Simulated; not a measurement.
Wanted: the native input for a run.

```yaml
Task: relaxation of the atoms
Functional: RPBE-LYP
Potentials_or_basis: all-electron LAPW, inner shells corrected to Dirac's equation
Basis_error_allowed: 0.002 eV/atom
k_mesh: 5 × 5 × 5
Occupations: gaussian, width 0.05 eV
Spin: no spin polarisation
```

The system is CdTe.

```
Te Cd
1.0
     0.10083    3.17953    3.30674
     3.29470    0.08222    3.32535
     3.26260    3.16604    0.11431
Te Cd
1 1
Direct
  0.75000 0.75000 0.75000
  0.00000 0.00000 0.00000
```

The cell isn't the ideal one: cell strained at random at fixed volume.

The input as run:

input.yaml

```yaml
crystal:
  lattice:
    - [0.100827, 3.179532, 3.306737]
    - [3.294701, 0.082218, 3.325346]
    - [3.262604, 3.166044, 0.114315]
  atoms:
    - { symbol: Te, position: [0.75, 0.75, 0.75] }
    - { symbol: Cd, position: [0.0, 0.0, 0.0] }
kpoints:
  mp_grid: { grid: [5, 5, 5] }
scf:
  occupations: { method: gaussian, width: 0.05 }
hamiltonian:
  xc: { exchange: rpbe, correlation: lyp }
  pseudopotentials:
    kind: all_electron
    lapw: { basis_error: 0.002 }
    dirac_shells: { Cd: ["3p", "3d"], Te: ["3p", "3d"] }
output:
  forces: true
  stress: true
relax:
  f_tol: 0.01
  max_steps: 60
```

Potentials or basis: all-electron LAPW, inner shells corrected to Dirac's equation.

Run with:

```bash
$ dft run input.yaml --threads 1 --pin off --max-ram 2560MiB --backend cpu --events-out ev --progress --plain --runs-dir out
```

It gave:

* Energy gained by relaxing: 9.5 meV/atom
* Ionic steps: 2
* Pressure after relaxing: 8.7 GPa
* Largest force after relaxing: 0.010 eV/Å
* Band gap on the k mesh: 0.78 eV

Caveat: spin-orbit coupling is left out, which moves the levels of the heavy elements; an odd mesh through Γ misses points on the zone boundary, where band edges often lie.

It took 65 s on 1 thread of Intel(R) Xeon(R) Platinum 8259CL CPU @ 2.50GHz (Skylake/Cascade Lake), on a shared host, peak memory 0.44 GiB.
